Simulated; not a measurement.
# A vibration from a frozen displacement in Sn3Se

Theory: DFT PBE, scalar-relativistic, plane waves, PAW. Cutoff 420 eV, Γ-centred 10×10×10 k-points, Gaussian smearing of 0.15 eV. No spin polarisation. Energies are free energies at this smearing, counted from the undisturbed cell; pressure is positive in compression.

The starting cell (relaxed at this level; it needn't be the usual structure):

```yaml
crystal:
  lattice:
    - [4.75273, 0.00000, 0.00000]
    - [0.00000, 4.75273, 0.00000]
    - [0.00000, 0.00000, 4.75273]
  atoms:
    - { symbol: Sn, position: [0.00000, 0.50000, 0.50000] }
    - { symbol: Sn, position: [0.50000, 0.00000, 0.50000] }
    - { symbol: Sn, position: [0.50000, 0.50000, 0.00000] }
    - { symbol: Se, position: [0.00000, 0.00000, 0.00000] }
```

Atom 1 (Sn) is moved by x along the Cartesian unit vector (0.000, 0.000, 1.000); the cell and all other atoms stay fixed. The cell's volume is 107.36 Å³; the moved atoms weigh 118.710 u together and the others 316.391 u.

```
  x (Å)  ΔE (meV/cell) total force on the moved atoms along the move (eV/Å) pressure (GPa)
-0.1000           2.39                                                0.0481          0.0309
-0.0600           0.85                                                0.0286         -0.0018
 0.0000           0.00                                                0.0000         -0.0199
 0.0800           1.52                                               -0.0383          0.0125
```

**Question.** What frequency belongs to this motion?

**Answer.** The force constant is k = −dF/dx = 0.478 eV/Å², from the parabola through x = -0.0600, 0 and 0.0800. In every cell the moved atoms swing against the rest, so the mass is μ = m₁m₂/(m₁ + m₂) = 86.322 u, and ν̃ = 521.5 cm⁻¹ × √(|k|/μ) = 39 cm⁻¹. The pattern needn't be a normal mode: ν̃² is then a weighted mean of the squared nonzero frequencies at the zone centre of this cell, so it lies between the lowest and the highest of them.

**Question.** How far does the harmonic law reach?

**Answer.** At x = -0.100 Å, kx²/2 = 2.39 meV against the computed 2.39 meV (-0.1 %): the well is still close to harmonic there.

In a metal these slopes depend on the k mesh and the smearing.

Cost: 4 runs of about 3.4 core-minutes in all, on Intel Xeon Platinum 8259CL (Skylake/Cascade Lake) (shared hosts).